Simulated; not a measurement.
**BN: a jump of H**

All numbers below come from an electronic-structure code, DFT PBE+D3(BJ), scalar-relativistic, plane waves, PAW. (420 eV cutoff, 2×2×2 k-mesh, shifted by half a step, Gaussian smearing of 0.02 eV, no spin polarisation)

Host crystal, relaxed:

```
B N
1.0
     0.00000    3.33948    2.16883
     1.25384    0.00000    2.16883
     1.25384    3.33948    0.00000
B N
1 1
Cartesian
  1.2538 3.3395 0.0005
  1.2538 3.3395 2.8915
```

In a supercell of 24 host sites with charge +1, interstitial H hops to an equivalent place, moving 1.41 Å between the relaxed ends. Climbing-image nudged elastic band at fixed cell with images 0 (start) to 6 (end), the path measured over all atoms, converged to 0.05 eV/Å; the order of the saddle wasn't checked, and the small cell leaves errors of about a tenth of an eV. Zero-point motion and tunnelling, which matter for H, are left out. At the top the atom squeezes straight between two others, where symmetry can hold a band on a ridge, so a bent path, such as one by way of a neighbouring hole, may have a much lower barrier.

Supercell rows in host cell vectors: 0 -2 -1; -1 3 0; 3 -1 -2. H was set at (0.562, 0.083, 0.875) of the host cell.

At the relaxed start H has 1 N at 1.05 Å.

(1) How high is the barrier, and where does the atom pass?

Results:

(1) 0.69 eV at image 3, where H has 2 N at 1.40 Å.

Cost: 1 run of about 4.5 core-minutes, on Arm Neoverse V1 (shared hosts).